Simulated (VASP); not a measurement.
# Hg (I4_1/amd) in VASP: notebook

One crystal, Hg, is run at these levels: PBEsol; tasks: single point.

Everything below comes from runs of VASP 6.6.1. Logs are shortened: lines on timing, memory, paths and dates and some standing lists are left out, and cuts for length are marked.

**1. The crystal as given**

Symmetry: I4_1/amd, No. 141, tetragonal system. Conventional cell: a = 5.738 Å, b = 5.738 Å, c = 3.025 Å, α = 90.00°, β = 90.00°, γ = 90.00°. Hg (site symmetry -4m2) is surrounded by 6 Hg at 2.97 to 3.02 Å.

**2. Single point, PBEsol (Hg -> Cd on all its sites, cell and atoms relaxed)**

INCAR

```
ALGO = Fast ; EDIFF = 1E-6
ENCUT = 520 ; GGA = PS
ISIF = 2 ; ISMEAR = 0
LASPH = T ; LCHARG = F
LREAL = F ; LWAVE = F
NBANDS = 19 ; NELM = 100
PREC = Accurate ; SIGMA = 0.1
```

KPOINTS

```
k-points
0
Gamma
  16 16 16
```

POSCAR

```
Cd
1.0
   -2.8584392528      2.8584392528      1.4429259457
    2.8584392528     -2.8584392528      1.4429259457
    2.8584392528      2.8584392528     -1.4429259457
Cd
2
Direct
    0.7500000000      0.2500000000      0.5000000000
    0.0000000000      0.0000000000      0.0000000000
```

Potentials or basis: VASP PAW PBE potentials, release 64 (Cd).

Command:

```sh
cat potpaw_PBE.64/Cd/POTCAR > POTCAR
mpirun -np 1 vasp_std > vasp.out
```

OUTCAR:

```text
EDIFF = 1E-6
   ENCUT = 520
   GGA = PS
   ISIF = 2
   ISMEAR = 0
   LASPH = T
   LREAL = F
   NELM = 100
   PREC = Accurate

 ion  position               nearest neighbor table
   1  0.750  0.250  0.500-   2 2.95   2 2.95   2 2.95   2 2.95   2 3.59   2 3.59   2 3.59   2 3.59

   2  0.000  0.000  0.000-   1 2.95   1 2.95   1 2.95   1 2.95   1 3.59   1 3.59   1 3.59   1 3.59

  LATTYP: Found a body centered tetragonal cell.
 ALAT       =     5.7168785056
 C/A-ratio  =     0.5047950361

  Lattice vectors:

 A1 = (  -2.8584392528,   2.8584392528,   1.4429259457)
 A2 = (   2.8584392528,  -2.8584392528,   1.4429259457)
 A3 = (   2.8584392528,   2.8584392528,  -1.4429259457)

Analysis of symmetry for initial positions (statically):
=====================================================================
 Subroutine PRICEL returns:
 Original cell was already a primitive cell.

 Routine SETGRP: Setting up the symmetry group for a
 body centered tetragonal supercell.

 Subroutine GETGRP returns: Found 16 space group operations
 (whereof  8 operations were pure point group operations)
 out of a pool of 16 trial point group operations.

The static configuration has the point symmetry D_2d.
 The point group associated with its full space group is D_4h.

Analysis of symmetry for dynamics (positions and initial velocities):
=====================================================================
 Subroutine PRICEL returns:
 Original cell was already a primitive cell.

 Routine SETGRP: Setting up the symmetry group for a
 body centered tetragonal supercell.

 Subroutine GETGRP returns: Found 16 space group operations
 (whereof  8 operations were pure point group operations)
 out of a pool of 16 trial point group operations.

The dynamic configuration has the point symmetry D_2d.
 The point group associated with its full space group is D_4h.

 Subroutine INISYM returns: Found 16 space group operations
 (whereof  8 operations are pure point group operations),
 and found     1 'primitive' translations

----------------------------------------------------------------------------------------

                                     Primitive cell

  volume of cell :      47.1587

  direct lattice vectors                    reciprocal lattice vectors
    -2.858439253  2.858439253  1.442925946     0.000000000  0.174920632  0.346518130
     2.858439253 -2.858439253  1.442925946     0.174920632  0.000000000  0.346518130
     2.858439253  2.858439253 -1.442925946     0.174920632  0.174920632  0.000000000

[... 83 lines left out ...]
   EDIFF  = 0.1E-05   stopping-criterion for ELM
   LREAL  =      F    real-space projection
   EDIFFG = 0.1E-04   stopping-criterion for IOM
   NSW    =      0    number of steps for IOM
   IBRION =     -1    ionic relax: 0-MD 1-quasi-New 2-CG
   NFREE  =      0    steps in history (QN), initial steepest desc. (CG)
   ISIF   =      2    stress and relaxation
   ISYM   =      2    0-nonsym 1-usesym 2-fastsym
   POTIM  = 0.5000    time-step for ionic-motion
   TEBEG  =    0.0;   TEEND  =   0.0 temperature during run
   PSTRESS=    0.0 pullay stress
   NELECT =      24.0000    total number of electrons
   NUPDOWN=      -1.0000    fix difference up-down
   EMIN   =  10.00;   EMAX   =-10.00  energy-range for DOS
   EFERMI =   0.00;   METHOD = LEGACY
   ISMEAR =     0;   SIGMA  =   0.10  broadening in eV -4-tet -1-fermi 0-gaus
   EFERMI_NEDOS =   21; number of points for ismear=-14 and -15
   IALGO  =     68    algorithm
   IMIX   =      4    mixing-type and parameters
     AMIX     =   0.40;   BMIX     =  1.00
     AMIX_MAG =   1.60;   BMIX_MAG =  1.00
  volume/ion in A,a.u.               =      23.58       159.12
  Fermi-wavevector in a.u.,A,eV,Ry     =   1.307047  2.469961 23.243816  1.708372
  Thomas-Fermi vector in A             =   2.437808
   LORBIT       =      0    0 simple, 1 ext, 2 COOP (PROOUT), +10 PAW based schemes
   GGA     = PS    functional components
   LHFCALC =     F    Hartree Fock is set to
   AEXX    =    0.0000 exact exchange contribution
   IVDW    =     0    specifies the selected vdW correction
   LEPSILON=     F    determine dielectric tensor
   LRPA    =     F    only Hartree local field effects (RPA)
 non-spin polarized calculation
 RMM-DIIS sequential band-by-band and
 Gauss-broadening in eV      SIGMA  =   0.10
  energy-cutoff  :      520.00
  volume of cell :       47.16
 maximum number of plane-waves:      1291
   NGX = 15   NGY = 15   NGZ = 15

 number of electron      23.9999992 magnetization

 Free energy of the ion-electron system (eV)
  ---------------------------------------------------
  ext. energy  EPLUGINS =         0.00000000
  ---------------------------------------------------
  free energy    TOTEN  =        -2.10863214 eV

  energy without entropy =       -2.10435531  energy(sigma->0) =       -2.10649373

 E-fermi :   2.0614     XC(G=0): -10.7039

 val. band max:        2.0572364074   @ k =  -0.3125   0.0625   0.0000
 cond. band min:       2.0643571643   @ k =  -0.2500   0.5000   0.1875
 fundamental gap:      0.0071207569
 Fermi energy:         2.0614183104

 k-point     1 :       0.0000    0.0000    0.0000
  band No.  band energies     occupation
      1      -7.5000      2.00000
      2      -7.4205      2.00000
      3      -7.4132      2.00000
      4      -7.3773      2.00000
      5      -6.2960      2.00000
      6      -6.2960      2.00000
[... 505 lines left out ...]
      6      -6.2937      2.00000
[... 11 lines left out ...]
     18      16.6067      0.00000
     19      16.7375      0.00000

 [... further k-points ...]

------------------------ aborting loop because EDIFF is reached ----------------------------------------

  FORCE on cell =-STRESS in cart. coord.  units (eV):
  Direction    XX          YY          ZZ          XY          YZ          ZX
  --------------------------------------------------------------------------------------
  -------------------------------------------------------------------------------------
  Total        0.0797514      0.0797514      0.1059959      0.0000000      0.0000000      0.0000000
  in kB        2.7094865      2.7094865      3.6011222      0.0000000      0.0000000      0.0000000
  external PRESSURE =       3.0066984 kB  Pullay stress =       0.0000000 kB

 VOLUME and BASIS-vectors are now :
 -----------------------------------------------------------------------------
  energy-cutoff  :      520.00
  volume of cell :       47.16
      direct lattice vectors                 reciprocal lattice vectors
    -2.858439253  2.858439253  1.442925946     0.000000000  0.174920632  0.346518130
     2.858439253 -2.858439253  1.442925946     0.174920632  0.000000000  0.346518130
     2.858439253  2.858439253 -1.442925946     0.174920632  0.174920632  0.000000000

 POSITION                                       TOTAL-FORCE (eV/Angst)
 -----------------------------------------------------------------------------------
      0.00000      2.85844      0.72146        -0.000000     -0.000000     -0.000000
      0.00000      0.00000      0.00000         0.000000      0.000000      0.000000
 -----------------------------------------------------------------------------------
    total drift:                                0.000000     -0.000000      0.000000

  FREE ENERGIE OF THE ION-ELECTRON SYSTEM (eV)
  ---------------------------------------------------
  free  energy   TOTEN  =        -2.1086321424 eV

  energy  without entropy=       -2.1043553083  energy(sigma->0) =       -2.10649373
```

stdout:

```text
POSCAR found type information on POSCAR Cd
 POSCAR found :  1 types and       2 ions
 scaLAPACK will be used
 -----------------------------------------------------------------------------
|                                                                             |
|                                                                             |
|     You enforced a specific xc type in the INCAR file but a different       |
|     I HOPE YOU KNOW WHAT YOU ARE DOING!                                     |
|                                                                             |
 -----------------------------------------------------------------------------

 LDA part: xc-table for (Slater+PW92), standard interpolation
 POSCAR, INCAR and KPOINTS ok, starting setup
 FFT: planning ... GRIDC
 FFT: planning ... GRID_SOFT
 FFT: planning ... GRID
 WAVECAR not read
 entering main loop
```

Run time: 2.3 min. Hardware: 1 thread of AMD EPYC 9R14 (Zen 4), shared host; peak memory 0.34 GiB.

Results:

| Item | Value |
| --- | --- |
| Free energy | -2.1086 eV |
| Pressure | 0.3 GPa |
| Band gap on the k mesh | none (metal or under the smearing width) |

Caveat: the PAW data sets were made with another functional, which shifts forces and pressure a little.

**3. Single point, PBEsol**

INCAR

```
PREC = Accurate
ENCUT = 520
EDIFF = 1E-6
ISMEAR = 0
SIGMA = 0.1
LREAL = F
LASPH = T
NELM = 100
ALGO = Fast
ISIF = 2
LWAVE = F
LCHARG = F
GGA = PS
NBANDS = 19
```

KPOINTS

```
Automatic mesh
0
Gamma
  16 16 16
```

POSCAR

```
Hg
1.0
   -2.8687654513      2.8687654513      1.5123582086
    2.8687654513     -2.8687654513      1.5123582086
    2.8687654513      2.8687654513     -1.5123582086
Hg
2
Direct
    0.7500000000      0.2500000000      0.5000000000
    0.0000000000      0.0000000000      0.0000000000
```

Potentials or basis: VASP PAW PBE potentials, release 64 (Hg).

Command:

```sh
cat potpaw_PBE.64/Hg/POTCAR > POTCAR
mpirun -np 1 vasp_std > vasp.out
```

It took 2.6 min on 1 thread of Intel Xeon Platinum 8488C (Sapphire Rapids), shared host; peak memory 0.38 GiB.

It converged, with:

* Free energy: -1.1176 eV
* Pressure: 0.4 GPa
* Band gap on the k mesh: none (metal or under the smearing width)

Levels at points of the mesh, in eV from the Fermi level:
```tsv
k point	band 9	band 10	band 11	band 12	band 13	band 14	band 15	band 16
(0.00, 0.00, 0.00)	-6.27	-5.86	-5.38	1.50	1.72	1.72	7.85	11.13
(0.50, 0.00, 0.00)	-5.90	-5.62	-1.93	-1.75	2.38	2.68	3.40	7.55
(0.50, 0.50, 0.00)	-6.03	-6.03	-5.46	-5.46	5.70	5.70	6.29	6.29
(0.50, 0.50, 0.50)	-6.22	-6.22	-2.55	-2.55	-1.95	-1.95	11.23	11.23
```

Caveat: the PAW data sets were made with another functional, which shifts forces and pressure a little. Spin-orbit coupling is left out, which matters for the levels of Hg.

(Part 1 of 2 ends here.)
